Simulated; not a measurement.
Settings compared: Cu2WS4

Launch command:

```bash
dft run input.yaml --threads 1 --pin off --max-ram 2560MiB --backend cpu --events-out ev --progress --plain --runs-dir out
```

Input:

```yaml
crystal:
  lattice:
    - [0.0, 5.480107, 0.0]
    - [5.480107, 0.0, 0.0]
    - [2.740054, 2.740054, -5.06748]
  atoms:
    - { symbol: W, position: [0.0, 0.0, 0.0] }
    - { symbol: Cu, position: [0.0, 0.5, 0.0] }
    - { symbol: Cu, position: [0.5, 0.0, 0.0] }
    - { symbol: S, position: [0.357, 0.357, 0.7622] }
    - { symbol: S, position: [0.643, 0.1192, 0.2378] }
    - { symbol: S, position: [0.8808, 0.8808, 0.7622] }
    - { symbol: S, position: [0.1192, 0.643, 0.2378] }
  symmetry: { tolerance: 0.0003 }
kpoints:
  mp_grid: { grid: [4, 4, 4], shift: [0, 0, 0] }
magnetization:
  spin_polarized: false
scf:
  occupations: { method: methfessel_paxton, width: 0.2953 }
hamiltonian:
  pseudopotentials: { kind: paw }
  xc: r2scan
basis:
  ecutwfc: 500
output:
  forces: true
  stress: true
  eigenvalues: true
relax:
  max_steps: 40
  cell: {}
```

Origin of the cell: a database entry, scaled a little.

Output of this run (shortened):

```
SCF iter   1: F=—  HF=-27286.784391 eV  Δρ=2.25e-2  dr2=5.15e-1  dr2_τ=1.22e-1
SCF iter   2: F=—  HF=-27286.860045 eV  S|Δr|=    0.00e0  Δρ=2.21e-2  dr2=4.97e-1  dr2_τ=1.06e-2  defer=24
SCF iter   3: F=—  HF=-27286.757140 eV  S|Δr|=    0.00e0  Δρ=3.50e-3  dr2=1.35e-2  dr2_τ=3.33e-4  defer=24
SCF iter   4: F=—  HF=-27286.753306 eV  S|Δr|=    0.00e0  Δρ=1.60e-3  dr2=4.12e-3  dr2_τ=5.86e-4  defer=2
SCF iter   5: F=—  HF=-27286.753240 eV  S|Δr|=    0.00e0  Δρ=9.62e-4  dr2=1.27e-3  dr2_τ=1.45e-5  defer=2
SCF iter   6: F=—  HF=-27286.753258 eV  S|Δr|=    0.00e0  Δρ=5.51e-4  dr2=3.57e-4  dr2_τ=5.71e-6  defer=2
SCF iter   7: F=—  HF=-27286.753256 eV  S|Δr|=    0.00e0  Δρ=2.37e-4  dr2=6.92e-5  dr2_τ=4.46e-7  defer=2
SCF iter   8: F=—  HF=-27286.753280 eV  S|Δr|=    0.00e0  Δρ=2.55e-5  dr2=9.98e-7  dr2_τ=2.21e-8  defer=2
SCF iter   9: F=-27286.753281 eV  HF=-27286.753281 eV  S|Δr|=    0.00e0  Δρ=6.30e-6  dr2=6.06e-8  dr2_τ=2.13e-9
relax step   1: F+E_penalty+E_count = -27286.753281 eV  Δ(F+E_penalty+E_count) = +0.000e0 eV  max|allowed force component| = 8.839e-1 eV/Å  Δτ_max = 0.0000 Å  P = +2.953 GPa  Ω = 152.184 Å³ […]
relax step   2: F+E_penalty+E_count = -27286.865029 eV  Δ(F+E_penalty+E_count) = -1.117e-1 eV  max|allowed force component| = 1.286e-1 eV/Å  Δτ_max = 0.0725 Å  P = +0.281 GPa  Ω = 149.005 Å³ […]
relax step   3: F+E_penalty+E_count = -27286.881233 eV  Δ(F+E_penalty+E_count) = -1.620e-2 eV  max|allowed force component| = 4.315e-2 eV/Å  Δτ_max = 0.0313 Å  P = +0.063 GPa  Ω = 153.305 Å³ […]
relax step   4: F+E_penalty+E_count = -27286.883188 eV  Δ(F+E_penalty+E_count) = -1.955e-3 eV  max|allowed force component| = 2.941e-3 eV/Å  Δτ_max = 0.0120 Å  P = +0.023 GPa  Ω = 155.153 Å³ […]
relax step   5: F+E_penalty+E_count = -27286.883188 eV  Δ(F+E_penalty+E_count) = +1.591e-7 eV  max|allowed force component| = 1.568e-3 eV/Å  Δτ_max = 0.0033 Å  P = -0.007 GPa  Ω = 155.598 Å³ […]
relax step   6: F+E_penalty+E_count = -27286.884354 eV  Δ(F+E_penalty+E_count) = -1.166e-3 eV  max|allowed force component| = 1.550e-3 eV/Å  Δτ_max = 0.0000 Å  P = -0.003 GPa  Ω = 155.598 Å³  stress off target by 1.88e-2 GPa […]
SCF 6 converged in 7 iterations: F = -27286.884354 eV  dr2 = 3.03e-11
basis re-selected at this cell: Δ(F+E_penalty+E_count) = -1.166e-3 eV, ΔP = +0.004 GPa vs the last step (what re-selecting the basis moved, of the pressure what is left beyond the Pulay corre […]
SCF converged after 7 iterations
Stability not checked: this state was not tested for a lower state beside it, because cold or Methfessel-Paxton smearing, or corrected tetrahedra, fill the levels in a way that the test cannot read (fill_not_monotonic; […]
Free energy (F): -27286.884354 eV
Harris-Foulkes:  -27286.884354 eV  (|F-HF|=1.46e-11)
Internal energy: -27286.884390 eV  (E = F + TS)
E sigma→0 (E₀):  -27286.884363 eV
Entropy (-TS):   0.000035 eV (0.005 meV/atom)
Fermi energy:    6.994231 eV
--- Per-component energies (eV) ---
  E_band       = -1487.294236
  E_kinetic    = 1472.198258
  E_local      = -15694.898484  (includes V_loc(G=0)·N_el)
  E_nonlocal   = 913.275708
  E_hartree    = 6899.992684
  E_xc         = -779.718356
  E_vxc        = -882.152474  (∫ρ·V_xc dr)
  E_paw        = -14392.528963  (= ΣΔE_a)
  E_vpaw       = -1145.012595  (= ΣTr[D̂ρ^β])
  E_aug_tail   = 0.000250  (compensation charges beyond the density's cutoff)
  E_vtau       = 49.309913  (kinetic-family band-sum trace: ∫τ·v_τ [+ j·A + Jᵃ·Aᵃ] dr)
  E_ewald      = -5703.576255
  E_core_change = -1.629232  (= ΣΔE_core)
  E_smearing   = 0.000035  (= −TS)
  Σ components = -27286.884354   (vs F -27286.884354, Δ=0.00e0)
--- Forces (eV/Å), atoms counted from 1 ---
  atom   1  W     -0.000000    -0.000000    -0.000000
  atom   2  Cu     0.000000     0.000000     0.000000
  atom   3  Cu     0.000000     0.000000     0.000000
  atom   4  S      0.001550     0.001550    -0.001160
  atom   5  S      0.001550    -0.001550     0.001160
  atom   6  S     -0.001550    -0.001550    -0.001160
  atom   7  S     -0.001550     0.001550     0.001160
  max |Σ_I F_I| component: 2.26e-17 eV/Å
--- Stress (GPa, compression-positive) ---
       -0.014110       0.000000      -0.000000
        0.000000      -0.014110      -0.000000
       -0.000000      -0.000000       0.018776
  P = ⅓ Tr σ = -0.0031 GPa (-0.031 kbar)
--- Relaxed structure (5 steps of the walk, 5 accepted, 1 SCFs on fresh bases) ---
  F+E_penalty+E_count = -27286.884354 eV   max|allowed force component| = 1.550e-3 eV/Å   (the final SCF, on the basis selected at the relaxed cell)
  cell:  # Å, volume = 155.5983 Å³
    - [-6.593e-15, 5.421054, 2.674e-7]
    - [5.421054, -6.593e-15, 2.674e-7]
    - [2.710527, 2.710527, -5.294649]
  atoms:
    - { symbol: W, position: [2.146e-19, 4.407e-19, -7.457e-19] }
    - { symbol: Cu, position: [2.146e-19, 0.500000, -7.457e-19] }
    - { symbol: Cu, position: [0.500000, 4.407e-19, -7.457e-19] }
    - { symbol: S, position: [0.359479, 0.359479, 0.756565] }
    - { symbol: S, position: [0.640521, 0.116044, 0.243435] }
    - { symbol: S, position: [0.883956, 0.883956, 0.756565] }
    - { symbol: S, position: [0.116044, 0.640521, 0.243435] }
```

The same input was run again with these changes:

1. `scf.initial_density.chi_scale` default → 0.3; `relax.f_tol` default → 0.001; `relax.max_displacement` default → 0.5
2. `scf.n_extra_bands` default → 4
3. `scf.occupations.width` 0.2953 → 0.15; `scf.occupations.method` methfessel_paxton → cold
4. `kpoints.mp_grid.grid` [4, 4, 4] → [5, 5, 5]; `basis.ecutrho_ratio` default → 9; `hamiltonian.dispersion` default → d3bjatm

```csv
run,end,SCF iterations,volume (Å³/atom),max force component (eV/Å),moment (μB),ΔE(σ→0) (meV/atom)
base,converged,49,22.23,0.002,–,0
1,converged,71,22.23,0.001,–,0.00
2,converged,52,22.23,0.002,–,0.00
3,converged,49,22.23,0.002,–,0.00
4,converged,41,21.18,0.003,–,–
```

Energies are compared only where functional, datasets, charge and starting cell are the same.

Caveats of the base run: no spin-orbit coupling, though heavy elements are present; the relaxation held the start's symmetry, so the end may be a saddle point; wide smearing.

The base run took 60 s on 1 thread of Intel(R) Xeon(R) 6975P-C (Granite Rapids) (shared host), peak memory 0.89 GiB, from the program's own first density.
